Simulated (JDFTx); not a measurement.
The system is SiOs.

```
CELL_PARAMETERS angstrom
2.93779 0.00000 0.00000
0.00000 2.93779 0.00000
0.00000 0.00000 2.93779
ATOMIC_POSITIONS crystal
Os 0.00000 0.00000 0.00000
Si 0.50000 0.50000 0.50000
```

The cell comes from a database or a generator and needn't be the stable form of this composition.

```yaml
Program: JDFTx 1.7.0 (patched build)
Task: single point
Functional: PBE
Potentials_or_basis: PseudoDojo-SR-PBE-0.5-standard
Cutoff: 1007 eV
Density_cutoff: 4027 eV
k_mesh: 9 × 9 × 9
Occupations: fermi-dirac, width 0.05 eV
Spin: no spin polarisation
```

On this cell: pressure 6.3 GPa; largest force zero by symmetry; band gap on the k mesh none (metal or under the smearing width).

The same run follows on a disturbed copy (atoms moved at random, drawn with an rms of 0.05 Å):

```xyz
2
Lattice="2.9378 0.0000 0.0000 0.0000 2.9378 0.0000 0.0000 0.0000 2.9378" Properties=species:S:1:pos:R:3 pbc="T T T"
Os    0.0103   -0.0349    0.0707
Si    1.4818    1.4317    1.4647
```

Task: What changes?

Result: The energy (extrapolated to zero smearing) moves by +8.1 meV/atom; pressure 6.9 GPa; largest force 0.436 eV/Å; band gap on the k mesh none (metal or under the smearing width).

Forces on the atoms (eV/Å):
```
Os   0.016 -0.014 -0.435
Si  -0.016  0.014  0.435
```

Stress tensor (GPa, compression positive):
```
 7.00  0.00 -0.06
 0.00  7.00  0.05
-0.06  0.05  6.65
```

Caveats: forces may be off by hundredths of an eV/Å (some runs).

Time and hardware: of two timed runs behind this (PBE single point; inputs of 2 atoms), the shorter took 24 s of wall time and the longer 4.2 min, on one thread of Arm Neoverse V2. Launch command: `jdftx -c 1 -i SiOs.in -o SiOs.out`. The hosts were shared, so the times are rough.
